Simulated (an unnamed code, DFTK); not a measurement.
Given: the input of a run of DFTK 0.8.2 on SiRu. Atoms were shifted at random by some hundredths of an Å from the given cell, which wasn't relaxed again for these runs. The cell comes from a database or a generator and needn't be the stable form of this composition.

The input run.jl:

```julia
using DFTK
using PseudoPotentialData
using Unitful, UnitfulAtomic
using LinearAlgebra, Printf
include("save.jl")
disable_threading()

# lattice vectors are the columns
lattice = austrip(1u"Å") * [    2.91612407            0.0            0.0;
                      0.0     2.91612407            0.0;
                      0.0            0.0     2.91612407]
symbols   = [:Ru, :Si]
positions = [[-0.006762, -0.012727, -0.007511],
             [0.496187, 0.512719, 0.509741]]
pseudopotentials = PseudoFamily("dojo.nc.sr.pbesol.v0_4_1.standard.upf")
elements = Dict(s => ElementPsp(s, pseudopotentials) for s in unique(symbols))
atoms    = [elements[s] for s in symbols]

build_model(lattice, positions; symmetries=true) =
    model_DFT(lattice, atoms, positions;
              functionals=PBEsol(),
              temperature=austrip(0.05u"eV"),
              smearing=Smearing.FermiDirac(),
              symmetries)
Ecut  = 42.0  # hartree
kgrid = [9, 9, 9]
tol   = 1e-6
to_GPa = ustrip(uconvert(u"GPa", 1u"hartree/bohr^3"))

model = build_model(lattice, positions)
basis = PlaneWaveBasis(model; Ecut, kgrid)
display(basis)
scfres = self_consistent_field(basis;
                               tol,
                               nbandsalg=AdaptiveBands(model; n_bands_converge=15))
display(scfres.energies)
@printf "Fermi level: %.6f eV\n" ustrip(auconvert(u"eV", something(scfres.εF, NaN)))
forces = compute_forces_cart(scfres)
println("Forces (eV/Å)")
for (s, f) in zip(symbols, forces)
    @printf "%-3s %12.6f %12.6f %12.6f\n" s ustrip.(auconvert.(u"eV/Å", f))...
end
stress = compute_stresses_cart(scfres)
println("Stress (GPa)")
display(round.(stress * to_GPa; digits=4))
println("Levels at the first k-point (eV): ", round.(ustrip.(auconvert.(u"eV", scfres.eigenvalues[1][1:scfres.n_bands_converge])); digits=4))
save_scf!(scfres; forces, stress)
```

Potentials or basis: dojo.nc.sr.pbesol.v0_4_1.standard.upf (PBEsol).

The run is started by

```sh
$ julia --threads=1 run.jl  # save.jl only writes the numbers to a file and isn't shown; printed stress counts tension as positive
```

Task: Set up the same calculation for the unnamed code. Potentials or basis there: all-electron LAPW, scalar-relativistic.

Result: As run (cutoffs and basis follow the program's own potentials, and thresholds, step limits or extra output files can differ):

Contents of input.yaml:

```yaml
crystal:
  lattice:
    - [2.91612407, 0.0, 0.0]
    - [0.0, 2.91612407, 0.0]
    - [0.0, 0.0, 2.91612407]
  atoms:
    - { symbol: Ru, position: [-0.006762, -0.012727, -0.007511] }
    - { symbol: Si, position: [0.496187, 0.512719, 0.509741] }
kpoints:
  mp_grid: { grid: [9, 9, 9] }
scf:
  occupations: { method: fermi_dirac, width: 0.05 }
hamiltonian:
  xc: pbesol
  pseudopotentials: { kind: all_electron, lapw: { basis_error: 0.001 } }
output:
  forces: true
  stress: true
  eigenvalues: true
  populations: true
```

Potentials or basis: all-electron LAPW, scalar-relativistic.

Run with:

```bash
$ dft run input.yaml --threads 1 --pin off --max-ram 3072MiB --backend cpu --events-out ev --progress --plain --runs-dir out
```

Both were run:

|  | DFTK | unnamed code |
| --- | --- | --- |
| Pressure | -0.5 GPa | -0.7 GPa |
| Largest force | 0.448 eV/Å | 0.439 eV/Å |

Where the unnamed code's input types no cutoff or centring, it takes its own default and a Γ-centred mesh.

Pressure is positive in compression.

Wall times with 2 atoms in the input: PBEsol single point in the unnamed code, 40 s on one thread of Intel Xeon 6975P-C (Granite Rapids). The times give a sense of scale. The hosts were shared, so the times are rough. The unnamed code was a development build.
